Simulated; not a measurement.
C₃N₄ (space group R3m) relaxed with several functionals (plane waves to 420 eV, scalar-relativistic PAW, no spin-orbit coupling, symmetry kept). The database cell has 10.11 Å³/atom; its temperature or method isn't stated, so the comparison with it is no error of the functional. No moments.

| functional | conventional cell | V (Å³/atom) | against the database cell (%) | gap on mesh (eV) | largest moment (μB) |
| --- | --- | --- | --- | --- | --- |
| PBE+D3(BJ) | a = 4.776 Å, b = 4.776 Å, c = 9.652 Å, α = 90.00°, β = 90.00°, γ = 120.00° | 9.08 | -10.2 | 1.31 | 0.00 |
| PBEsol | a = 4.756 Å, b = 4.756 Å, c = 10.110 Å, α = 90.00°, β = 90.00°, γ = 120.00° | 9.43 | -6.7 | 1.26 | 0.00 |
| PBE | a = 4.782 Å, b = 4.782 Å, c = 11.637 Å, α = 90.00°, β = 90.00°, γ = 120.00° | 10.97 | 8.6 | 1.52 | 0.00 |

Cost: 3 runs of about 6.2 core-minutes in all, on Arm Neoverse V1 (shared hosts).